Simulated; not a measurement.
**SCF settings study, Cr2O3**

System: Cr2O3, an experimental structure (space group R-3c); the cell holds 10 atoms. Sizeable forces remain on the atoms, so the positions aren't those of the computed minimum. The computed pressure is over 10 GPa in size, so the cell is far from the computed equilibrium volume (the chosen U may not suit it). Source: COD entry 9014810; the sample's temperature and pressure aren't taken into account, and it need not be the stable phase.

```xyz
10
Lattice="2.4475 1.4130 4.4773 -2.4475 1.4130 4.4773 0.0000 -2.8261 4.4773" Properties=species:S:1:pos:R:3 pbc="T T T"
Cr    0.0000    0.0000   11.3809
Cr    0.0000    0.0000    8.7671
Cr    0.0000    0.0000    2.0511
Cr    0.0000    0.0000    4.6649
O    -0.9398   -1.4130    5.5967
O     1.6936   -0.1074    5.5967
O    -0.7538    1.5204    5.5967
O     0.9398    1.4130    7.8353
O    -1.6936    0.1074    7.8353
O     0.7538   -1.5204    7.8353
```

Atoms are numbered from 1 in the order listed.

Method: DFT, PBE+U, PAW, plane waves, scalar-relativistic.

```
Hubbard term (Dudarev form) : U − J = 2.3 eV on Cr d, on Löwdin-orthonormalised all-electron atomic orbitals
Plane-wave cutoff           : 420 eV
k-point mesh                : 4×4×4 (Γ-centred)
Occupations                 : Gaussian smearing, 0.05 eV
Valence electrons           : 92
Spin                        : collinear, starting moments Cr1 3.00, Cr2 3.00, Cr3 3.00, Cr4 3.00 μB
```

Site moments are integrals over atomic spheres and don't add up to the total.

The starting density is a sum of atomic densities. β is the mixing step of the charge; the magnetisation has a step of its own, which the program sets unless it is named.

A static U favours moments and orbital order; the result depends on U and need not be the measured state. Only one magnetic start was run, with no search, so the state need not be the lowest.

The run was started with:
```sh
dft run input.yaml --threads 2 --pin off --max-ram 5120MiB --backend cpu --events-out ev --progress --plain --runs-dir out
```

Machine: 2 threads of Arm Neoverse V1, on a shared host.

Each row changes the named settings. The search for lower states is off throughout, and rows that name a mixer don't switch to direct minimisation unless they say so. “A, then B” is a new run with the settings A changed by B. Counts include iterations that the program adds to test a close or to solve more bands, and some failed runs stop two short of their limit.

| settings | iteration limit | outcome | wall time (s) | result against the default run |
| --- | --- | --- | --- | --- |
| default SCF settings | default | converged in 10 iterations | 8.3 | reference |
| MSR1 mixing, preconditioner LDOS | 80 | converged in 11 iterations | 11 | the same free energy |
| Anderson, β 1.0, backtracking line search | 80 | converged in 17 iterations | 14 | the same free energy |
| Anderson, β 1.5, history 8 | 80 | input refused | 0.03 | invalid value for `scf.mixing.beta`: must be finite and in (0, 1]; got 1.5 |
| Anderson, β 1.5, history 8, then β lowered to 0.375 | 80 | converged in 16 iterations | 13 | the same free energy |
| direct minimisation | 150 | converged in 16 iterations | 33 | the same free energy |
| cold smearing, width 0.3 eV | 80 | converged in 10 iterations | 8.5 | free energy unchanged, zero-width estimate unchanged |
| Broyden, β 0.3, history 8, no preconditioner | 80 | converged in 13 iterations | 10 | the same free energy |
| linear mixing, β 0.9, no preconditioner | 80 | cut off at the time limit after 63 iterations | 250 | cycles |
| Broyden, β 0.7, history 2, no preconditioner | 80 | converged in 16 iterations | 12 | the same free energy |
| density-residual threshold 1e-4 eV | default | converged in 8 iterations | 7 | the same free energy, forces change by up to 0.001 eV/Å |
| MSR1 mixing, preconditioner none | 80 | converged in 10 iterations | 10 | the same free energy |

With the default settings (MSR1 mixing, preconditioner Resta) the run converges, ferromagnetic, site moments Cr1 2.42, Cr2 2.42, Cr3 2.42, Cr4 2.42 μB, total 12.00 μB per cell, a gap of 2.02 eV on the k-mesh. At the default threshold and band count the same state takes 10 iterations at best (“default SCF settings”) and 17 at worst (“Anderson, β 1.0, backtracking line search”). 2 of 12 runs gave no result.
